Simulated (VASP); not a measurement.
# HfO2 (Fm-3m) in VASP: notebook, part 2 of 2

VASP 6.6.1. Earlier steps stand in the parts before.

### 4 Relaxation of cell and atoms, RPBE

The input, INCAR:

```
SYSTEM = HfO2
PREC = Accurate
ENCUT = 600
EDIFF = 1E-7
ISMEAR = 0
SIGMA = 0.02
LREAL = .False.
LASPH = .True.
NELM = 60
ALGO = Fast
ISIF = 3
LWAVE = .False.
LCHARG = .False.
GGA = RP
IBRION = 2
NSW = 90
EDIFFG = -0.005
```

The input, KPOINTS:

```
regular mesh
0
Gamma
  8 8 8
  0 0 0
```

The input, POSCAR:

```
HfO2
1.0
    0.0000000000      2.5160796100      2.5160796100
    2.5160796100      0.0000000000      2.5160796100
    2.5160796100      2.5160796100      0.0000000000
Hf O
1 2
Direct
    0.0000000000      0.0000000000      0.0000000000
    0.7500000000      0.7500000000      0.7500000000
    0.2500000000      0.2500000000      0.2500000000
```

Potentials or basis: VASP PAW PBE potentials, release 64 (Hf_pv, O).

The run is started by

```bash
$ cat potpaw_PBE.64/Hf_pv/POTCAR potpaw_PBE.64/O/POTCAR > POTCAR
$ mpirun -np 1 vasp_std > vasp.out
```

OUTCAR:

```text
SYSTEM = HfO2
   PREC = Accurate
   ENCUT = 600
   EDIFF = 1E-7
   ISMEAR = 0
   LREAL = .False.
   LASPH = .True.
   NELM = 60
   ISIF = 3
   GGA = RP
   IBRION = 2
   NSW = 90
   EDIFFG = -0.005

 ion  position               nearest neighbor table
   1  0.000  0.000  0.000-   2 2.18   2 2.18   2 2.18   2 2.18   3 2.18   3 2.18   3 2.18   3 2.18

   2  0.750  0.750  0.750-   1 2.18   1 2.18   1 2.18   1 2.18
   3  0.250  0.250  0.250-   1 2.18   1 2.18   1 2.18   1 2.18

  LATTYP: Found a face centered cubic cell.
 ALAT       =     5.0321592200

  Lattice vectors:

 A1 = (   0.0000000000,   2.5160796100,   2.5160796100)
 A2 = (   2.5160796100,   0.0000000000,   2.5160796100)
 A3 = (   2.5160796100,   2.5160796100,   0.0000000000)

Analysis of symmetry for initial positions (statically):
=====================================================================
 Subroutine PRICEL returns:
 Original cell was already a primitive cell.

 Routine SETGRP: Setting up the symmetry group for a
 face centered cubic supercell.

 Subroutine GETGRP returns: Found 48 space group operations
 (whereof 48 operations were pure point group operations)
 out of a pool of 48 trial point group operations.

The static configuration has the point symmetry O_h .

Analysis of symmetry for dynamics (positions and initial velocities):
=====================================================================
 Subroutine PRICEL returns:
 Original cell was already a primitive cell.

 Routine SETGRP: Setting up the symmetry group for a
 face centered cubic supercell.

 Subroutine GETGRP returns: Found 48 space group operations
 (whereof 48 operations were pure point group operations)
 out of a pool of 48 trial point group operations.

The dynamic configuration has the point symmetry O_h .

 Subroutine INISYM returns: Found 48 space group operations
 (whereof 48 operations are pure point group operations),
 and found     1 'primitive' translations

[... 141 lines left out ...]
  ---------------------------------------------------
  ext. energy  EPLUGINS =         0.00000000
  ---------------------------------------------------
  free energy    TOTEN  =       -28.86082711 eV

  energy without entropy =      -28.86082711  energy(sigma->0) =      -28.86082711

------------------------ aborting loop because EDIFF is reached ----------------------------------------

  FORCE on cell =-STRESS in cart. coord.  units (eV):
  Direction    XX          YY          ZZ          XY          YZ          ZX
  --------------------------------------------------------------------------------------
  -------------------------------------------------------------------------------------
  Total        2.2436666      2.2436666      2.2436666      0.0000000      0.0000000     -0.0000000
  in kB      112.8406988    112.8406988    112.8406988      0.0000000      0.0000000     -0.0000000
  external PRESSURE =     112.8406988 kB  Pullay stress =       0.0000000 kB
[... 98 lines left out ...]
--------------------------------------- Ionic step        4  -------------------------------------------

 number of electron      21.9999992 magnetization

 Free energy of the ion-electron system (eV)
  ---------------------------------------------------
  ext. energy  EPLUGINS =         0.00000000
  ---------------------------------------------------
  free energy    TOTEN  =       -28.90873005 eV

  energy without entropy =      -28.90873005  energy(sigma->0) =      -28.90873005

 E-fermi :   4.4534     XC(G=0): -11.5249

 val. band max:        4.2461952883   @ k =   0.5000   0.5000   0.0000
 cond. band min:       8.1019756301   @ k =   0.5000   0.5000   0.0000
 fundamental gap:      3.8557803418
 Fermi energy:         4.4533679076

 k-point     1 :       0.0000    0.0000    0.0000
  band No.  band energies     occupation
      1     -25.5970      2.00000
      2     -25.5970      2.00000
      3     -25.5970      2.00000
      4     -14.4303      2.00000
      5     -11.5426      2.00000
      6      -0.9548      2.00000
      7      -0.9548      2.00000
      8      -0.9548      2.00000
      9       3.6528      2.00000
     10       3.6528      2.00000
     11       3.6528      2.00000
     12       8.1523      0.00000
     13       8.1523      0.00000
     14      10.0791      0.00000
[... 401 lines left out ...]
      2     -25.7526      2.00000
      3     -25.6665      2.00000
      4     -12.9165      2.00000
      5     -12.4123      2.00000
      6      -0.4431      2.00000
      7      -0.1313      2.00000
      8       0.8236      2.00000
      9       2.0674      2.00000
     10       2.9285      2.00000
     11       3.0160      2.00000
     12       8.8603      0.00000
     13       9.2310      0.00000
     14      11.0704      0.00000
     15      12.1845      0.00000

 [... further k-points ...]

------------------------ aborting loop because EDIFF is reached ----------------------------------------

  FORCE on cell =-STRESS in cart. coord.  units (eV):
  Direction    XX          YY          ZZ          XY          YZ          ZX
  --------------------------------------------------------------------------------------
  -------------------------------------------------------------------------------------
  Total        0.0112952      0.0112952      0.0112952      0.0000000      0.0000000     -0.0000000
  in kB        0.5440300      0.5440300      0.5440300      0.0000000      0.0000000     -0.0000000
  external PRESSURE =       0.5440300 kB  Pullay stress =       0.0000000 kB
[... 18 lines left out ...]
  FREE ENERGIE OF THE ION-ELECTRON SYSTEM (eV)
  ---------------------------------------------------
  free  energy   TOTEN  =       -28.9087300506 eV

  energy  without entropy=      -28.9087300506  energy(sigma->0) =      -28.90873005

 reached required accuracy - stopping structural energy minimisation
```

OSZICAR:

```text
N       E                     dE             d eps       ncg     rms          rms(c)
DAV:   1     0.113663236804E+03    0.11366E+03   -0.14150E+04   870   0.163E+03
DAV:   2    -0.306155071123E+02   -0.14428E+03   -0.14034E+03  1123   0.344E+02
DAV:   3    -0.345310496908E+02   -0.39155E+01   -0.39126E+01  1115   0.562E+01
[... 64 lines left out ...]
RMM:   4    -0.289087293448E+02    0.17200E-05   -0.76321E-06   874   0.214E-02    0.890E-03
RMM:   5    -0.289087295178E+02   -0.17300E-06   -0.96186E-07   776   0.837E-03    0.875E-03
RMM:   6    -0.289087296531E+02   -0.13529E-06   -0.13807E-07   537   0.302E-03    0.617E-03
RMM:   7    -0.289087300562E+02   -0.40308E-06   -0.16851E-07   562   0.258E-03    0.300E-03
RMM:   8    -0.289087300506E+02    0.55950E-08   -0.30566E-08   503   0.127E-03
   4 F= -.28908730E+02 E0= -.28908730E+02  d E =-.479029E-01
```

CONTCAR:

```text
HfO2
   1.00000000000000
    -0.0000000000000000    2.5526077026068466    2.5526077026068466
     2.5526077026068466    0.0000000000000000    2.5526077026068466
     2.5526077026068466    2.5526077026068466    0.0000000000000000
  Hf              O
     1     2
Direct
     0.0000000000000000    0.0000000000000000    0.0000000000000000
     0.7500000000000000    0.7500000000000000    0.7500000000000000
     0.2500000000000000    0.2500000000000000    0.2500000000000000

  0.00000000E+00  0.00000000E+00  0.00000000E+00
  0.00000000E+00  0.00000000E+00  0.00000000E+00
  0.00000000E+00  0.00000000E+00  0.00000000E+00
```

Wall time 38 s (1 thread of Intel Xeon 6975P-C (Granite Rapids), shared host); peak memory 0.17 GiB.

Results:

```yaml
Free_energy: -28.9087 eV
Relaxed_volume: 11.09 Å³/atom
Relaxed_cell: a = 3.610 Å, b = 3.610 Å, c = 3.610 Å, α = 60.00°, β = 60.00°, γ = 60.00°
Space_group_after_relaxing_to_0.05_Å: Fm-3m (No. 225)
Energy_gained_by_relaxing: 16.0 meV/atom
Ionic_steps: 4
Pressure_after_relaxing: 0.1 GPa
Band_gap_on_the_k_mesh: 3.86 eV, direct
```

The path:
```tsv
step	energy change (eV)	largest force (eV/Å)	pressure (GPa)	volume (Å³)
1	0.0000	0.0000	11.28	31.86
2	0.0446	0.0000	-12.98	35.43
3	-0.0479	0.0000	-0.15	33.29
4	-0.0479	0.0000	0.05	33.26
```

Final structure:
```
Hf O
1.0
     0.00000    2.55261    2.55261
     2.55261    0.00000    2.55261
     2.55261    2.55261    0.00000
Hf O
1 2
Direct
  0.00000 0.00000 0.00000
  0.75000 0.75000 0.75000
  0.25000 0.25000 0.25000
```

Caveat: the PAW data sets were made with another functional, which shifts forces and pressure a little; spin-orbit coupling is left out, which moves the levels of the heavy elements.

### 5 The runs side by side

```tsv
level	potentials or basis	cutoff (eV)	gap on the mesh (eV)	pressure (GPa)	relaxed volume (Å³/atom)
PBEsol	VASP PAW PBE potentials, release 64 (Hf, O)	580	3.72	0.0	10.52
PBEsol	VASP PAW PBE potentials, release 64 (Hf_pv, O_s)	480	3.75	0.0	10.54
RPBE	VASP PAW PBE potentials, release 64 (Hf_pv, O)	600	3.86	0.1	11.09
```

Alike in all rows: task relaxation of cell and atoms; no spin polarisation; cell relaxed; k mesh 8 × 8 × 8; smearing gaussian 0.02 eV.

Caveats: the PAW data sets were made with another functional, which shifts forces and pressure a little; spin-orbit coupling is left out, which moves the levels of the heavy elements.

Total energies depend on the potentials used, so only differences within one code and one set of settings carry meaning.
